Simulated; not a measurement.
# CuO (Cc): notebook, part 2 of 2

### Step 5. Single point, PBE, 9.55 Å³/atom (volume scaled by 0.94)

Input file input.yaml:

```yaml
crystal:
  lattice:
    - [2.2967863347, -1.6784226623, 0.0]
    - [2.2967863347, 1.6784226623, 0.0]
    - [-0.8429827377, 0.0, 4.9561566325]
  atoms:
    - { symbol: Cu, position: [0.0032, 0.4968, 0.0] }
    - { symbol: Cu, position: [0.4968, 0.0032, 0.5] }
    - { symbol: O, position: [0.5714, 0.4056, 0.2537] }
    - { symbol: O, position: [0.4056, 0.5714, 0.7537] }
hamiltonian:
  xc: pbe
  pseudopotentials: { kind: nc }
kpoints:
  mp_grid: { grid: [10, 10, 5] }
scf:
  occupations: { method: fermi_dirac, width: 0.05 }
output:
  forces: true
  stress: true
  eigenvalues: true
```

Potentials or basis: NC.

Run with:

```sh
dft run input.yaml --threads 2 --pin off --max-ram 5632MiB --backend cpu --events-out ev --progress --plain --runs-dir out
```

Output:

```text
Warning: RAYON_NUM_THREADS=2 ignored (pool sized by the plan → 2); use --threads N
Engine: dft, aarch64-unknown-linux-gnu
Pseudopotentials: kind: nc
Pseudopotential: Cu, nc, valence charge 19, recommended cutoff 1251.723767 eV (normal), Cu.nc.paw
Pseudopotential: O, nc, valence charge 6, recommended cutoff 1240 eV (normal), O.nc.paw
Functional definition: PBE
  parameter kappa = 0.804
  parameter beta = 0.06672455060314922
  exchange = pbe_x(kappa = kappa, mu = beta*pi^2/3)
  correlation = pbe_c(beta = beta)
Crystal: 4 atoms, lattice volume = 38.212 Å³
Basis set: ecut = 1251.723767 eV, 3863 PW (Γ), exchange–correlation on 72×72×120 points (8 copies of the dense FFT grid, shifted against one another)
Bands: 30, of which v1, the nominal top of the filled ones, is band 25 counted from 1 (24 counted from 0)
Symmetry: 2 space group operations
Space group: Cc (ITA 9), of the structure as read, at distance tolerance 3.4e-5 Å
k-points: 141 of 500 (time reversal used)
Non-local potential: Cu, projectors of the file, l = 0: 2, l = 1: 2, l = 2: 2, l = 3: 1
Non-local potential: O, projectors of the file, l = 0: 2, l = 1: 2, l = 2: 1
Initial density: superposition of atomic densities (chi_scale 0.1, normalization cell, long waves kept (reshape's long-wave potential 0.00 eV rms))
Initial wavefunctions: pseudopotential atomic-orbital guess
Functional: x = pbe(κ = 0.804, μ = 0.2195149727645171), c = pbe(β = 0.06672455060314922)
SCF iter   1: F=—  HF=-11252.846361 eV  |F-HF|=—  |Δ(HF+E_count)|=         —  Δρ=1.06e-1  dr2=6.85e-1  ethr=3.10e-3  ⟨swp⟩=5.4  Hψ=15369  notcnv=0
preconditioner: auto → Kerker (q_TF=auto, 2.853 Å⁻¹)  [metal: Δε(μ)=0.008 eV  Ē_g=11.783 eV  σ=0.050 eV  W_gap=0.04  n_scr=20 (ndim 8)  ℏωp=35.0 eV  f_vac=0.000  D(μ)=2.20/eV (n_scr^D=20)]
SCF iter   2: F=—  HF=-11252.686094 eV  |F-HF|=—  |Δ(HF+E_count)|=   1.60e-1  Δρ=5.14e-2  dr2=1.54e-1  ethr=1.37e-3  ⟨swp⟩=3.0  Hψ=9208  notcnv=0
SCF iter   3: F=—  HF=-11252.663040 eV  |F-HF|=—  |Δ(HF+E_count)|=   2.31e-2  Δρ=1.55e-2  dr2=3.24e-2  ethr=3.09e-4  ⟨swp⟩=3.0  Hψ=7009  notcnv=0
SCF iter   4: F=—  HF=-11252.660084 eV  |F-HF|=—  |Δ(HF+E_count)|=   2.96e-3  Δρ=3.14e-3  dr2=1.67e-3  ethr=6.48e-5  ⟨swp⟩=2.8  Hψ=7776  notcnv=0
SCF iter   5: F=—  HF=-11252.660793 eV  |F-HF|=—  |Δ(HF+E_count)|=   7.10e-4  Δρ=1.07e-3  dr2=2.22e-4  ethr=3.35e-6  ⟨swp⟩=2.6  Hψ=7088  notcnv=0
SCF iter   6: F=—  HF=-11252.660944 eV  |F-HF|=—  |Δ(HF+E_count)|=   1.51e-4  Δρ=2.31e-4  dr2=1.80e-5  ethr=4.45e-7  ⟨swp⟩=2.2  Hψ=5485  notcnv=0
SCF iter   7: F=—  HF=-11252.661140 eV  |F-HF|=—  |Δ(HF+E_count)|=   1.95e-4  Δρ=5.14e-5  dr2=5.49e-7  ethr=3.59e-8  ⟨swp⟩=2.1  Hψ=6143  notcnv=0
SCF iter   8: F=-11252.661140 eV  HF=-11252.661140 eV  |F-HF|=1.26e-8  |Δ(HF+E_count)|=   3.46e-7  Δρ=1.16e-5  dr2=3.70e-8  ethr=2.00e-10  ⟨swp⟩=5.1  Hψ=16649  notcnv=0
SCF 1 converged in 8 iterations: F = -11252.661140 eV  dr2 = 3.70e-8
SCF converged after 8 iterations
Free energy (F): -11252.661140 eV
Harris-Foulkes:  -11252.661140 eV  (|F-HF|=1.26e-8)
Internal energy: -11252.642627 eV  (E = F + TS)
E sigma→0 (E₀):  -11252.651883 eV
Entropy (-TS):   -0.018513 eV (-4.628 meV/atom)
Fermi energy:    13.786845 eV
--- Per-component energies (eV) ---
  E_band       = -789.167145
  E_kinetic    = 5387.907367
  E_local      = -9837.927085  (includes V_loc(G=0)·N_el)
  E_nonlocal   = -1992.735029
  E_hartree    = 3613.677294
  E_xc         = -1525.920935
  E_vxc        = -1573.768872  (∫ρ·V_xc dr)
  E_ewald      = -6897.644238
  E_smearing   = -0.018513  (= −TS)
  E_closure    = 0.000000  (closes the sum)
  Σ components = -11252.661140   (vs F -11252.661140, Δ=0.00e0)
--- Forces (eV/Å), atoms counted from 1 ---
  atom   1  Cu    -0.78910762     0.46642540     0.31617715
  atom   2  Cu    -0.78910762    -0.46642540     0.31617715
  atom   3  O      0.78909923     0.09245085    -0.31617345
  atom   4  O      0.78909923    -0.09245085    -0.31617345
  max |Σ_I F_I| component: 1.68e-5 eV/Å
--- Stress (GPa, compression-positive) ---
       19.419986      -0.000000      -3.605346
       -0.000000      17.093225       0.000000
       -3.605346       0.000000      20.694793
  P = ⅓ Tr σ = 19.0693 GPa (190.693 kbar)
--- Band table (eV; the first three rows and the last of 141) ---
  k-point 0: bands = ["-98.9384", "-98.9375", "-56.4916", "-56.4915", "-56.4587", "-56.4467", "-56.0354", "-56.0348", "-6.7504", "-5.2492", "4.9825", "7.7379", "8.1242", "10.1055", "10.1881", "10.2398", "10.4914", "10.7934", "10.8512", "11.0804", "11.3043", "11.4378", "11.5269", "12.0614", "14.0106", "14.7565", "15.7121", "19.8770", "22.2823", "27.3892"]
  k-point 1: bands = ["-98.9383", "-98.9376", "-56.4916", "-56.4915", "-56.4576", "-56.4478", "-56.0354", "-56.0349", "-6.6311", "-5.4249", "5.3902", "7.8288", "8.1467", "9.4225", "9.8330", "9.9218", "10.5817", "10.7536", "11.0754", "11.1545", "11.3817", "11.5670", "11.8190", "11.9482", "13.9609", "14.5943", "16.2449", "19.3909", "23.0651", "27.4167"]
  k-point 2: bands = ["-98.9381", "-98.9378", "-56.4915", "-56.4915", "-56.4546", "-56.4509", "-56.0352", "-56.0350", "-6.2999", "-5.8440", "6.4750", "7.8413", "8.0643", "8.3553", "9.3993", "9.4405", "10.7700", "10.8609", "11.2012", "11.2352", "11.3427", "11.5530", "12.0788", "12.2101", "13.9143", "14.2027", "17.3488", "18.4577", "24.7501", "26.6749"]
  k-point 140: bands = ["-98.9361", "-98.9360", "-56.5096", "-56.5080", "-56.4527", "-56.4503", "-56.0465", "-56.0453", "-5.1756", "-5.0659", "6.3779", "6.9125", "7.6206", "7.7040", "8.1574", "8.5645", "10.7280", "11.0546", "11.3850", "11.4080", "11.9385", "11.9662", "12.4080", "12.5061", "13.0774", "13.7563", "18.3550", "19.5894", "22.7381", "23.5095"]
```

Run time: 20 s. Hardware: 2 threads of Arm Neoverse V2, shared host; peak memory 0.64 GiB.

What came out:

* Free energy: -11252.6611 eV
* Pressure: 19.1 GPa
* Largest force: 0.970 eV/Å
* Band gap on the k mesh: none (metal or under the smearing width)

Caveat: the run has no spin polarisation; semilocal functionals often make such compounds metallic where correlation or magnetic order opens a gap, which also shifts bond lengths.

### Step 6. Single point, PBE, 9.76 Å³/atom (volume scaled by 0.96)

Edit input.yaml of step 5 so:

```diff
@@ -2,5 +2,5 @@
   lattice:
-    - [2.2967863347, -1.6784226623, 0.0]
-    - [2.2967863347, 1.6784226623, 0.0]
-    - [-0.8429827377, 0.0, 4.9561566325]
+    - [2.3129614193, -1.6902429297, 0.0]
+    - [2.3129614193, 1.6902429297, 0.0]
+    - [-0.8489194314, 0.0, 4.991060294]
   atoms:
@@ -21 +21,5 @@
   eigenvalues: true
+  write_density: true
+  write_potential: true
+  elf: true
+  volumetric_format: npy
```

Potentials or basis: NC.

Run with:

```sh
dft run input.yaml --threads 2 --pin off --max-ram 5632MiB --backend cpu --events-out ev --progress --plain --runs-dir out
```

Run time: 29 s. Hardware: 2 threads of Arm Neoverse V2, shared host; peak memory 0.65 GiB.

The run converged. Its results:

```
Free energy            : -11252.7451 eV
Pressure               : 14.1 GPa
Largest force          : 0.897 eV/Å
Band gap on the k mesh : none (metal or under the smearing width)
```

Caveat: the run has no spin polarisation; semilocal functionals often make such compounds metallic where correlation or magnetic order opens a gap, which also shifts bond lengths.

### Step 7. Single point, PBE, 9.96 Å³/atom (volume scaled by 0.98)

Edit input.yaml of step 6 so:

```diff
@@ -2,5 +2,5 @@
   lattice:
-    - [2.3129614193, -1.6902429297, 0.0]
-    - [2.3129614193, 1.6902429297, 0.0]
-    - [-0.8489194314, 0.0, 4.991060294]
+    - [2.3289133814, -1.7019001459, 0.0]
+    - [2.3289133814, 1.7019001459, 0.0]
+    - [-0.8547742332, 0.0, 5.0254824872]
   atoms:
@@ -21,5 +21 @@
   eigenvalues: true
-  write_density: true
-  write_potential: true
-  elf: true
-  volumetric_format: npy
```

Run with:

```sh
dft run input.yaml --threads 2 --pin off --max-ram 5632MiB --backend cpu --events-out ev --progress --plain --runs-dir out
```

Wall time 20 s (2 threads of Arm Neoverse V2, shared host); peak memory 0.65 GiB.

The run converged. Its results:

```yaml
Free_energy: -11252.8053 eV
Pressure: 9.7 GPa
Largest_force: 0.829 eV/Å
Band_gap_on_the_k_mesh: none (metal or under the smearing width)
```

Caveat: the run has no spin polarisation; semilocal functionals often make such compounds metallic where correlation or magnetic order opens a gap, which also shifts bond lengths.

### Step 8. Single point, PBE, 10.16 Å³/atom

Edit input.yaml of step 7 so:

```diff
@@ -2,5 +2,5 @@
   lattice:
-    - [2.3289133814, -1.7019001459, 0.0]
-    - [2.3289133814, 1.7019001459, 0.0]
-    - [-0.8547742332, 0.0, 5.0254824872]
+    - [2.34464976, -1.71339982, 0.0]
+    - [2.34464976, 1.71339982, 0.0]
+    - [-0.86054991, 0.0, 5.05943948]
   atoms:
```

Run with:

```sh
dft run input.yaml --threads 2 --pin off --max-ram 5632MiB --backend cpu --events-out ev --progress --plain --runs-dir out
```

Wall time 21 s (2 threads of Arm Neoverse V2, shared host); peak memory 0.67 GiB.

The run converged. Its results:

| Item | Value |
| --- | --- |
| Free energy | -11252.8443 eV |
| Pressure | 5.7 GPa |
| Largest force | 0.766 eV/Å |
| Band gap on the k mesh | none (metal or under the smearing width) |

Caveat: the run has no spin polarisation; semilocal functionals often make such compounds metallic where correlation or magnetic order opens a gap, which also shifts bond lengths.

### Step 9. Single point, PBE, 10.37 Å³/atom (volume scaled by 1.02)

Edit input.yaml of step 8 so:

```diff
@@ -2,5 +2,5 @@
   lattice:
-    - [2.34464976, -1.71339982, 0.0]
-    - [2.34464976, 1.71339982, 0.0]
-    - [-0.86054991, 0.0, 5.05943948]
+    - [2.3601776944, -1.7247471694, 0.0]
+    - [2.3601776944, 1.7247471694, 0.0]
+    - [-0.8662490821, 0.0, 5.0929466782]
   atoms:
@@ -21 +21,5 @@
   eigenvalues: true
+  write_density: true
+  write_potential: true
+  elf: true
+  volumetric_format: npy
```

Potentials or basis: NC.

Run with:

```sh
dft run input.yaml --threads 2 --pin off --max-ram 5632MiB --backend cpu --events-out ev --progress --plain --runs-dir out
```

It took 31 s on 2 threads of Arm Neoverse V2, shared host; peak memory 0.67 GiB.

It converged, with:

```yaml
Free_energy: -11252.8642 eV
Pressure: 2.2 GPa
Largest_force: 0.725 eV/Å
Band_gap_on_the_k_mesh: none (metal or under the smearing width)
```

Caveat: the run has no spin polarisation; semilocal functionals often make such compounds metallic where correlation or magnetic order opens a gap, which also shifts bond lengths.

### Step 10. Single point, PBE, 10.57 Å³/atom (volume scaled by 1.04)

Edit input.yaml of step 9 so:

```diff
@@ -2,5 +2,5 @@
   lattice:
-    - [2.3601776944, -1.7247471694, 0.0]
-    - [2.3601776944, 1.7247471694, 0.0]
-    - [-0.8662490821, 0.0, 5.0929466782]
+    - [2.375503953, -1.7359471401, 0.0]
+    - [2.375503953, 1.7359471401, 0.0]
+    - [-0.8718742338, 0.0, 5.1260186872]
   atoms:
@@ -21,5 +21 @@
   eigenvalues: true
-  write_density: true
-  write_potential: true
-  elf: true
-  volumetric_format: npy
```

Run with:

```sh
dft run input.yaml --threads 2 --pin off --max-ram 5632MiB --backend cpu --events-out ev --progress --plain --runs-dir out
```

Run time: 23 s. Hardware: 2 threads of Arm Neoverse V2, shared host; peak memory 0.68 GiB.

It converged, with:

- Free energy: -11252.8670 eV
- Pressure: -1.0 GPa
- Largest force: 0.714 eV/Å
- Band gap on the k mesh: none (metal or under the smearing width)

Caveat: the run has no spin polarisation; semilocal functionals often make such compounds metallic where correlation or magnetic order opens a gap, which also shifts bond lengths.

### Step 11. Single point, PBE, 10.77 Å³/atom (volume scaled by 1.06)

Edit input.yaml of step 10 so:

```diff
@@ -2,5 +2,5 @@
   lattice:
-    - [2.375503953, -1.7359471401, 0.0]
-    - [2.375503953, 1.7359471401, 0.0]
-    - [-0.8718742338, 0.0, 5.1260186872]
+    - [2.3906349594, -1.7470044264, 0.0]
+    - [2.3906349594, 1.7470044264, 0.0]
+    - [-0.8774277226, 0.0, 5.1586693681]
   atoms:
@@ -21 +21,5 @@
   eigenvalues: true
+  write_density: true
+  write_potential: true
+  elf: true
+  volumetric_format: npy
```

Run with:

```sh
dft run input.yaml --threads 2 --pin off --max-ram 5632MiB --backend cpu --events-out ev --progress --plain --runs-dir out
```

Wall time 35 s (2 threads of Arm Neoverse V2, shared host); peak memory 0.69 GiB.

The run converged. Its results:

```yaml
Free_energy: -11252.8546 eV
Pressure: -3.8 GPa
Largest_force: 0.709 eV/Å
Band_gap_on_the_k_mesh: none (metal or under the smearing width)
```

Caveat: the run has no spin polarisation; semilocal functionals often make such compounds metallic where correlation or magnetic order opens a gap, which also shifts bond lengths.

### Step 12. Equation of state, PBE

Potentials or basis: NC.

No new run: the results of the series are fitted here.

What came out:

```yaml
Equilibrium_volume: 10.50 Å³/atom
Bulk_modulus_at_fixed_shape_and_positions: 161 GPa
Pressure_derivative_of_the_bulk_modulus: 4.7
```

Energy against volume, from the lowest point:
```csv
volume (Å³/atom),energy (meV/atom)
9.553,51.47
9.756,30.47
9.959,15.42
10.163,5.68
10.366,0.71
10.569,0.00
10.772,3.11
```

Caveat: the cell was scaled at fixed shape and fractional positions, which overstates the stiffness of a crystal with free parameters, most of all of layers and chains; the run has no spin polarisation.

### Step 13. The runs side by side

| task | level | potentials or basis | U | cutoff (eV) | points for each segment of the path | hubbard projectors | double counting | gap on the mesh (eV) | pressure (GPa) | largest force (eV/Å) |
| --- | --- | --- | --- | --- | --- | --- | --- | --- | --- | --- |
| band structure | PBE | built-in PAW | - | 420 | 14 | - | - | none | 5.7 | 0.76 |
| band structure | PBE+U | built-in PAW | Cu d U = 5.3 eV | 420 | 14 | ortho-atomic (the default) | fll (the default) | none | 8.3 | 0.84 |
| band structure | PBEsol+U | built-in PAW | Cu d U = 4.5 eV | 420 | 14 | ortho-atomic (the default) | fll (the default) | none | -0.6 | 0.78 |
| equation of state | PBE | NC | - | 1252 | - | - | - | - | - | - |

Alike in all rows: no spin polarisation; cell as given; k mesh 10 × 10 × 5; smearing fermi-dirac 0.05 eV.

Caveats: the run has no spin polarisation; U without spin polarisation on a metal has little footing (some runs); semilocal functionals often make such compounds metallic where correlation or magnetic order opens a gap, which also shifts bond lengths (some runs); the PAW data sets come from PBE, with cores solved anew for the run's functional, which leaves a small shift of forces and pressure (some runs); the cell was scaled at fixed shape and fractional positions, which overstates the stiffness of a crystal with free parameters, most of all of layers and chains (some runs).

Absolute energies hang on the potentials; compare differences alone.
